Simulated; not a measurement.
# ScB2 (P6/mmm): further runs

One crystal, ScB2, is run at these levels: PBEsol, PBEsol+U; tasks: band structure.

Program: an electronic-structure code. These are calculated values, not measurements. Logs are shortened: lines on timing, memory, paths and dates and some standing lists are left out, and cuts for length are marked.

## 1. The crystal as given

It takes space group P6/mmm (No. 191, hexagonal). The conventional cell has a = 3.150 Å, b = 3.150 Å, c = 3.520 Å, α = 90.00°, β = 90.00°, γ = 120.00°. Sc (site symmetry 6/mmm) has 12 B at 2.53 Å as nearest neighbours. B (site symmetry -6m2) has 3 B at 1.82 Å as nearest neighbours.

## 2. Band structure, PBEsol

Input file input.yaml:

```yaml
crystal:
  lattice:
    - [3.15, 0.0, 0.0]
    - [-1.575, 2.7279800219, 0.0]
    - [0.0, 0.0, 3.52]
  atoms:
    - { symbol: Sc, position: [0.0, 0.0, 0.0] }
    - { symbol: B, position: [0.6666666667, 0.3333333333, 0.5] }
    - { symbol: B, position: [0.3333333333, 0.6666666667, 0.5] }
hamiltonian:
  xc: pbesol
  pseudopotentials: { kind: paw }
kpoints:
  mp_grid: { grid: [10, 10, 8] }
  band_path:
    path:
      - [[0.0, 0.0, 0.0], [0.5, 0.0, 0.0], [0.3333333333, 0.3333333333, 0.0], [0.0, 0.0, 0.0], [0.0, 0.0, 0.5], [0.5, 0.0, 0.5], [0.3333333333, 0.3333333333, 0.5], [0.0, 0.0, 0.5]]
      - [[0.5, 0.0, 0.5], [0.5, 0.0, 0.0]]
      - [[0.3333333333, 0.3333333333, 0.0], [0.3333333333, 0.3333333333, 0.5]]
    npoints: 14
scf:
  occupations: { method: fermi_dirac, width: 0.05 }
  n_extra_bands: 7
output:
  forces: true
  stress: true
  eigenvalues: true
  fatbands: true
  write_density: true
  write_potential: true
  elf: true
  volumetric_format: npy
```

Potentials or basis: built-in PAW.

Run with:

```console
dft run input.yaml --threads 2 --pin off --max-ram 5632MiB --backend cpu --events-out ev --progress --plain --runs-dir out
```

Output:

```text
Warning: RAYON_NUM_THREADS=2 ignored (pool sized by the plan → 2); use --threads N
scf.n_extra_bands = 7 over 9 filled bands (N_el = 17.0): the run solves 16 bands
Engine: dft, x86_64-unknown-linux-gnu
Pseudopotentials: kind: paw
Pseudopotential: Sc, paw, valence charge 11, recommended cutoff 420 eV (normal), Sc.paw
Pseudopotential: B, paw, valence charge 3, recommended cutoff 420 eV (normal), B.paw
Functional definition: PBEsol
  exchange = pbesol_x
  correlation = pbesol_c
Crystal: 3 atoms, lattice volume = 30.248 Å³
Basis set: ecut = 420 eV, 563 PW (Γ), exchange–correlation on 48×48×48 points (8 copies of the dense FFT grid, shifted against one another)
Bands: 16, of which v1, the nominal top of the filled ones, is band 9 counted from 1 (8 counted from 0)
Symmetry: 24 space group operations
Space group: P6/mmm (ITA 191), of the structure as read, at distance tolerance 3.1e-5 Å
k-points: 70 of 800
Non-local potential: Sc, projectors of the file, l = 0: 3, l = 1: 2, l = 2: 3, l = 3: 1
Non-local potential: B, projectors of the file, l = 0: 2, l = 1: 2, l = 2: 1
PAW form: soft (Blöchl's): semilocal exchange-correlation on the pseudo side does not see the compensation charge
PAW frozen core: Sc, regenerated for the run's functional, and the local potential with it (the file was generated under x = pbe(κ = 0.804, μ = 0.2195149727645171), c = pbe(β = 0.06672455060314922))
PAW frozen core: B, regenerated for the run's functional, and the local potential with it (the file was generated under x = pbe(κ = 0.804, μ = 0.2195149727645171), c = pbe(β = 0.06672455060314922))
PAW one-centre angular grid: Sc, 590 points (default); XC on 64 Gauss nodes
PAW one-centre angular grid: B, 110 points (default); XC on 64 Gauss nodes
Initial density: superposition of atomic densities (neutral atoms: chi_scale 0, normalization atom), corrected by the library's trained network
Initial wavefunctions: pseudopotential atomic-orbital guess
Functional: x = pbesol(κ = 0.804, μ = 0.12345679012345678), c = pbesol(β = 0.046)
SCF iter   1: F=—  HF=-2419.386092 eV  |F-HF|=—  |Δ(HF+E_count)|=         —  Δρ=3.96e-3  dr2=4.38e-3  ethr=1.77e-3  ⟨swp⟩=5.0  Hψ=5153  notcnv=0
preconditioner: auto → none  [metal: Δε(μ)=0.031 eV  Ē_g=10.145 eV  σ=0.050 eV  W_gap=0.15  n_scr=8 (ndim 8)  ℏωp=20.3 eV  f_vac=0.000  D(μ)=1.05/eV (n_scr^D=8)  sad-step TF]
SCF iter   2: F=—  HF=-2419.384648 eV  |F-HF|=—  |Δ(HF+E_count)|=   1.44e-3  Δρ=2.26e-3  dr2=1.83e-3  ethr=2.57e-5  ⟨swp⟩=2.0  Hψ=1945  notcnv=0  defer=34
SCF iter   3: F=—  HF=-2419.384052 eV  |F-HF|=—  |Δ(HF+E_count)|=   5.96e-4  Δρ=2.59e-4  dr2=3.47e-5  ethr=1.08e-5  ⟨swp⟩=2.5  Hψ=1414  notcnv=0  defer=34
SCF iter   4: F=—  HF=-2419.384032 eV  |F-HF|=—  |Δ(HF+E_count)|=   2.00e-5  Δρ=4.62e-5  dr2=6.92e-7  ethr=2.04e-7  ⟨swp⟩=2.2  Hψ=1188  notcnv=0  defer=34
iter 5 did not close the SCF: its close was put off for the readings that it lacked (scf_convergence_deferred on its scf_iter line)
SCF iter   5: F=-2419.384032 eV  HF=-2419.384032 eV  |F-HF|=1.92e-8  |Δ(HF+E_count)|=   1.59e-7  Δρ=7.58e-6  dr2=2.59e-8  ethr=4.07e-9  ⟨swp⟩=2.0  Hψ=1471  notcnv=0  defer=34
SCF iter   6: F=-2419.384032 eV  HF=-2419.384032 eV  |F-HF|=9.09e-12  |Δ(HF+E_count)|=   9.86e-9  Δρ=9.15e-7  dr2=8.60e-11  ethr=1.52e-10  ⟨swp⟩=7.3  Hψ=5762  notcnv=0
SCF 1 converged in 6 iterations: F = -2419.384032 eV  dr2 = 8.60e-11
NSCF: frozen V_eff on 129 k-points
SCF converged after 6 iterations
Free energy (F): -2419.384032 eV
Harris-Foulkes:  -2419.384032 eV  (|F-HF|=9.09e-12)
Internal energy: -2419.375747 eV  (E = F + TS)
E sigma→0 (E₀):  -2419.379889 eV
Entropy (-TS):   -0.008285 eV (-2.762 meV/atom)
Fermi energy:    11.947327 eV
--- Per-component energies (eV) ---
  E_band       = -92.295514
  E_kinetic    = 361.109072
  E_local      = -737.341373  (includes V_loc(G=0)·N_el)
  E_nonlocal   = 104.831820
  E_hartree    = 253.887830
  E_xc         = -169.535404
  E_vxc        = -207.763839  (∫ρ·V_xc dr)
  E_paw        = -1082.669192  (= ΣΔE_a)
  E_vpaw       = -120.906867  (= ΣTr[D̂ρ^β])
  E_aug_tail   = 0.000001  (compensation charges beyond the density's cutoff)
  E_ewald      = -1149.816947
  E_core_change = 0.158447  (= ΣΔE_core)
  E_smearing   = -0.008285  (= −TS)
  E_closure    = -0.000000  (closes the sum)
  Σ components = -2419.384032   (vs F -2419.384032, Δ=0.00e0)
--- Forces (eV/Å), atoms counted from 1 ---
  atom   1  Sc    -0.00000000    -0.00000000     0.00000000
  atom   2  B     -0.00000000    -0.00000000     0.00000000
  atom   3  B      0.00000000    -0.00000000    -0.00000000
  max |Σ_I F_I| component: 1.48e-16 eV/Å
--- Stress (GPa, compression-positive) ---
       -4.966408       0.000000      -0.000000
       -0.000000      -4.966408       0.000000
       -0.000000       0.000000      -4.640189
  P = ⅓ Tr σ = -4.8577 GPa (-48.577 kbar)
--- Band table (eV; the first three rows and the last of 70) ---
  k-point 0: bands = ["-36.0877", "-14.9132", "-14.6007", "-14.6007", "0.3750", "10.3865", "11.0613", "11.0613", "11.4940", "16.0341", "16.0341", "16.8049", "16.8049", "18.4488", "18.4488", "18.8430"]
  k-point 1: bands = ["-36.0861", "-14.9415", "-14.5988", "-14.5988", "0.5487", "9.2854", "11.1904", "11.1904", "12.5015", "15.4840", "15.4840", "16.4966", "16.4966", "18.8580", "19.2384", "19.2384"]
  k-point 2: bands = ["-36.0821", "-15.0088", "-14.5942", "-14.5942", "1.0191", "7.8309", "11.5593", "11.5593", "13.7323", "14.6772", "14.6772", "15.7272", "15.7272", "18.8967", "20.6980", "20.6980"]
  k-point 69: bands = ["-36.0001", "-14.9705", "-14.9581", "-14.8753", "4.4253", "5.4225", "7.8369", "10.1901", "10.5466", "16.4367", "17.6723", "17.8219", "17.8992", "18.6551", "19.7432", "22.4308"]
```

Wall time 0.87 s (2 threads of AMD EPYC 9R45 (Zen 5), shared host); peak memory 0.41 GiB.

What came out:

```yaml
Free_energy: -2419.3840 eV
Pressure: -4.9 GPa
Band_gap_on_the_k_mesh: none (metal or under the smearing width)
```

Stress tensor (GPa, compression positive):
```
-4.97  0.00  0.00
 0.00 -4.97  0.00
 0.00  0.00 -4.64
```

Levels at the corners of the path, in eV from the Fermi level:
```tsv
point	band 5	band 6	band 7	band 8	band 9	band 10	band 11	band 12	band 13	band 14
Γ	-11.57	-1.56	-0.89	-0.89	-0.45	4.09	4.09	4.86	4.86	6.50
M	-7.66	-7.55	-1.90	-1.90	-0.45	3.41	3.62	5.04	5.26	7.32
K	-6.74	-6.74	-5.51	-0.51	-0.51	2.99	2.99	4.16	8.05	8.05
Γ	-11.57	-1.56	-0.89	-0.89	-0.45	4.09	4.09	4.86	4.86	6.50
A	-10.03	-5.83	0.47	0.47	1.98	1.98	2.42	2.42	3.13	7.01
L	-8.20	-6.11	-2.90	-2.13	-1.65	4.33	5.21	5.57	5.97	6.17
H	-7.03	-7.03	-4.19	-1.54	-1.54	4.53	5.85	5.85	6.27	6.27
A	-10.03	-5.83	0.47	0.47	1.98	1.98	2.42	2.42	3.13	7.01
L	-8.20	-6.11	-2.90	-2.13	-1.65	4.33	5.21	5.57	5.97	6.17
M	-7.66	-7.55	-1.90	-1.90	-0.45	3.41	3.62	5.04	5.26	7.32
K	-6.74	-6.74	-5.51	-0.51	-0.51	2.99	2.99	4.16	8.05	8.05
H	-7.03	-7.03	-4.19	-1.54	-1.54	4.53	5.85	5.85	6.27	6.27
```

Caveat: the PAW data sets come from PBE, with cores solved anew for the run's functional, which leaves a small shift of forces and pressure.

## 3. Band structure, PBEsol+U

input.yaml: that of step 2 with these lines changed.

```diff
@@ -12,2 +12,3 @@
   pseudopotentials: { kind: paw }
+  hubbard: { sites: [{ species: Sc, l: d, u_eff: 1.0 }] }
 kpoints:
@@ -27,6 +28,2 @@
   eigenvalues: true
-  fatbands: true
-  write_density: true
-  write_potential: true
-  elf: true
-  volumetric_format: npy
+  fatbands: false
```

Potentials or basis: built-in PAW.

Run with:

```console
dft run input.yaml --threads 2 --pin off --max-ram 5632MiB --backend cpu --events-out ev --progress --plain --runs-dir out
```

Output:

```text
Warning: RAYON_NUM_THREADS=2 ignored (pool sized by the plan → 2); use --threads N
Sc: projections on atomic orbitals take those of the free atom [Ne] 3s2 3p6 3d1 4s2, of charge +0.00 (hamiltonian.pseudopotentials.projection_atoms); the dataset's partial waves leave at most 3.7e-7 of an orbital's norm unspanned inside its sphere
B: projections on atomic orbitals take those of the free atom [He] 2s2 2p1, of charge +0.00 (hamiltonian.pseudopotentials.projection_atoms); the dataset's partial waves leave at most 3.0e-9 of an orbital's norm unspanned inside its sphere
scf.n_extra_bands = 7 over 9 filled bands (N_el = 17.0): the run solves 16 bands
Engine: dft, x86_64-unknown-linux-gnu
Pseudopotentials: kind: paw
Pseudopotential: Sc, paw, valence charge 11, recommended cutoff 420 eV (normal), Sc.paw
Pseudopotential: B, paw, valence charge 3, recommended cutoff 420 eV (normal), B.paw
Functional definition: PBEsol
  exchange = pbesol_x
  correlation = pbesol_c
Crystal: 3 atoms, lattice volume = 30.248 Å³
Basis set: ecut = 420 eV, 563 PW (Γ), exchange–correlation on 48×48×48 points (8 copies of the dense FFT grid, shifted against one another)
Bands: 16, of which v1, the nominal top of the filled ones, is band 9 counted from 1 (8 counted from 0)
Symmetry: 24 space group operations
Space group: P6/mmm (ITA 191), of the structure as read, at distance tolerance 3.1e-5 Å
k-points: 70 of 800
Non-local potential: Sc, projectors of the file, l = 0: 3, l = 1: 2, l = 2: 3, l = 3: 1
Non-local potential: B, projectors of the file, l = 0: 2, l = 1: 2, l = 2: 1
PAW form: soft (Blöchl's): semilocal exchange-correlation on the pseudo side does not see the compensation charge
PAW frozen core: Sc, regenerated for the run's functional, and the local potential with it (the file was generated under x = pbe(κ = 0.804, μ = 0.2195149727645171), c = pbe(β = 0.06672455060314922))
PAW frozen core: B, regenerated for the run's functional, and the local potential with it (the file was generated under x = pbe(κ = 0.804, μ = 0.2195149727645171), c = pbe(β = 0.06672455060314922))
PAW one-centre angular grid: Sc, 590 points (default); XC on 64 Gauss nodes
PAW one-centre angular grid: B, 110 points (default); XC on 64 Gauss nodes
Initial density: superposition of atomic densities (chi_scale 0.1, normalization cell, long waves kept (reshape's long-wave potential 0.00 eV rms))
Initial wavefunctions: pseudopotential atomic-orbital guess
Functional: x = pbesol(κ = 0.804, μ = 0.12345679012345678), c = pbesol(β = 0.046)
SCF iter   1: F=—  HF=-2419.388749 eV  |F-HF|=—  |Δ(HF+E_count)|=         —  Δρ=6.81e-2  dr2=2.55e0  ethr=3.10e-3  ⟨swp⟩=5.0  Hψ=5032  notcnv=0
preconditioner: auto → none  [insulator: Δε(μ)=0.118 eV  Ē_g=11.063 eV  σ=0.050 eV  W_gap=0.50  n_scr=8 (ndim 8)  ℏωp=20.3 eV  f_vac=0.000  D(μ)=0.45/eV (n_scr^D=0)  ε∞_Penn≈4.4]
SCF iter   2: F=—  HF=-2418.817678 eV  |F-HF|=—  |Δ(HF+E_count)|=   5.71e-1  Δρ=4.12e-2  dr2=8.16e-1  ethr=3.10e-3  ⟨swp⟩=2.6  Hψ=2567  notcnv=0  defer=157
SCF iter   3: F=—  HF=-2418.635754 eV  |F-HF|=—  |Δ(HF+E_count)|=   1.82e-1  Δρ=1.20e-2  dr2=3.64e-2  ethr=3.10e-3  ⟨swp⟩=2.1  Hψ=1937  notcnv=0  defer=159
SCF iter   4: F=—  HF=-2418.637446 eV  |F-HF|=—  |Δ(HF+E_count)|=   1.69e-3  Δρ=3.97e-3  dr2=7.91e-3  ethr=2.14e-4  ⟨swp⟩=2.0  Hψ=1691  notcnv=0  defer=159
SCF iter   5: F=—  HF=-2418.635872 eV  |F-HF|=—  |Δ(HF+E_count)|=   1.57e-3  Δρ=6.24e-4  dr2=2.05e-4  ethr=4.65e-5  ⟨swp⟩=2.7  Hψ=1600  notcnv=0  defer=159
SCF iter   6: F=—  HF=-2418.635845 eV  |F-HF|=—  |Δ(HF+E_count)|=   2.65e-5  Δρ=8.40e-5  dr2=3.92e-6  ethr=1.21e-6  ⟨swp⟩=2.3  Hψ=1394  notcnv=0  defer=159
SCF iter   7: F=—  HF=-2418.635844 eV  |F-HF|=—  |Δ(HF+E_count)|=   1.03e-6  Δρ=1.09e-5  dr2=7.04e-8  ethr=5.88e-10  ⟨swp⟩=7.5  Hψ=5265  notcnv=0
SCF iter   8: F=-2418.635844 eV  HF=-2418.635844 eV  |F-HF|=5.69e-10  |Δ(HF+E_count)|=   1.81e-8  Δρ=1.11e-6  dr2=6.63e-10  ethr=4.14e-10  ⟨swp⟩=2.0  Hψ=3071  notcnv=0
SCF 1 converged in 8 iterations: F = -2418.635844 eV  dr2 = 6.63e-10
NSCF: frozen V_eff on 129 k-points
SCF converged after 8 iterations
Free energy (F): -2418.635844 eV
Harris-Foulkes:  -2418.635844 eV  (|F-HF|=5.69e-10)
Internal energy: -2418.627806 eV  (E = F + TS)
E sigma→0 (E₀):  -2418.631825 eV
Entropy (-TS):   -0.008038 eV (-2.679 meV/atom)
Fermi energy:    12.132875 eV
--- Per-component energies (eV) ---
  E_band       = -92.762057
  E_kinetic    = 361.168810
  E_local      = -735.905379  (includes V_loc(G=0)·N_el)
  E_nonlocal   = 104.372828
  E_hartree    = 252.747844
  E_xc         = -169.621881
  E_vxc        = -207.869567  (∫ρ·V_xc dr)
  E_hubbard    = 0.740471  (on-site DFT+U / exact-exchange correction)
  E_vhub       = 0.568178  (the Hubbard potential's part of the band-sum identity)
  E_paw        = -1082.472000  (= ΣΔE_a)
  E_vpaw       = -120.591968  (= ΣTr[D̂ρ^β])
  E_aug_tail   = 0.000001  (compensation charges beyond the density's cutoff)
  E_ewald      = -1149.816947
  E_core_change = 0.158447  (= ΣΔE_core)
  E_smearing   = -0.008038  (= −TS)
  E_closure    = 0.000000  (closes the sum)
  Σ components = -2418.635844   (vs F -2418.635844, Δ=0.00e0)
--- Forces (eV/Å), atoms counted from 1 ---
  atom   1  Sc    -0.00000000     0.00000000     0.00000000
  atom   2  B     -0.00000000    -0.00000000     0.00000000
  atom   3  B      0.00000000     0.00000000    -0.00000000
  max |Σ_I F_I| component: 1.11e-16 eV/Å
--- Stress (GPa, compression-positive) ---
       -3.957027      -0.000000      -0.000000
       -0.000000      -3.957027       0.000000
       -0.000000       0.000000      -2.972286
  P = ⅓ Tr σ = -3.6288 GPa (-36.288 kbar)
--- Band table (eV; the first three rows and the last of 70) ---
  k-point 0: bands = ["-36.2643", "-15.0788", "-14.7681", "-14.7681", "0.4312", "10.4268", "11.1896", "11.1896", "11.7450", "16.1994", "16.1994", "16.9472", "16.9472", "18.5074", "18.5074", "18.8934"]
  k-point 1: bands = ["-36.2624", "-15.1061", "-14.7662", "-14.7662", "0.6037", "9.3565", "11.3169", "11.3169", "12.7235", "15.6412", "15.6412", "16.6424", "16.6424", "18.9079", "19.3042", "19.3042"]
  k-point 2: bands = ["-36.2576", "-15.1716", "-14.7618", "-14.7618", "1.0724", "7.8876", "11.6795", "11.6795", "13.9671", "14.8348", "14.8348", "15.8830", "15.8830", "18.9452", "20.7616", "20.7616"]
  k-point 69: bands = ["-36.1780", "-15.1324", "-15.1225", "-15.0380", "4.5520", "5.5440", "7.9004", "10.2594", "10.6558", "16.6775", "17.7854", "17.9349", "18.0057", "18.7339", "19.7179", "22.5119"]
Occupation matrices written to <dir>
```

It took 1.3 s on 2 threads of AMD EPYC 9R45 (Zen 5), shared host; peak memory 0.4 GiB.

What came out:

* Free energy: -2418.6358 eV
* Pressure: -3.6 GPa
* Band gap on the k mesh: none (metal or under the smearing width)

Levels at the corners of the path, in eV from the Fermi level:
| point | band 7 | band 8 | band 9 | band 10 | band 11 | band 12 |
| --- | --- | --- | --- | --- | --- | --- |
| Γ | -0.94 | -0.94 | -0.39 | 4.07 | 4.07 | 4.81 |
| M | -2.01 | -1.94 | -0.40 | 3.40 | 3.49 | 5.02 |
| K | -5.60 | -0.56 | -0.56 | 2.98 | 2.98 | 4.20 |
| Γ | -0.94 | -0.94 | -0.39 | 4.07 | 4.07 | 4.81 |
| A | 0.37 | 0.37 | 1.96 | 1.96 | 2.43 | 2.43 |
| L | -2.97 | -2.17 | -1.82 | 4.38 | 5.18 | 5.44 |
| H | -4.32 | -1.63 | -1.63 | 4.58 | 5.78 | 5.78 |
| A | 0.37 | 0.37 | 1.96 | 1.96 | 2.43 | 2.43 |
| L | -2.97 | -2.17 | -1.82 | 4.38 | 5.18 | 5.44 |
| M | -2.01 | -1.94 | -0.40 | 3.40 | 3.49 | 5.02 |
| K | -5.60 | -0.56 | -0.56 | 2.98 | 2.98 | 4.20 |
| H | -4.32 | -1.63 | -1.63 | 4.58 | 5.78 | 5.78 |

Eigenvalues of the final occupation matrices:
| site | spin | trace | eigenvalues |
| --- | --- | --- | --- |
| site 1 | 1 | 0.91 | 0.12 0.19 0.19 0.20 0.20 |

Caveat: U without spin polarisation on a metal has little footing; the PAW data sets come from PBE, with cores solved anew for the run's functional, which leaves a small shift of forces and pressure; the U is typed as a test and isn't derived for this compound.

(Part 1 of 3 ends here.)
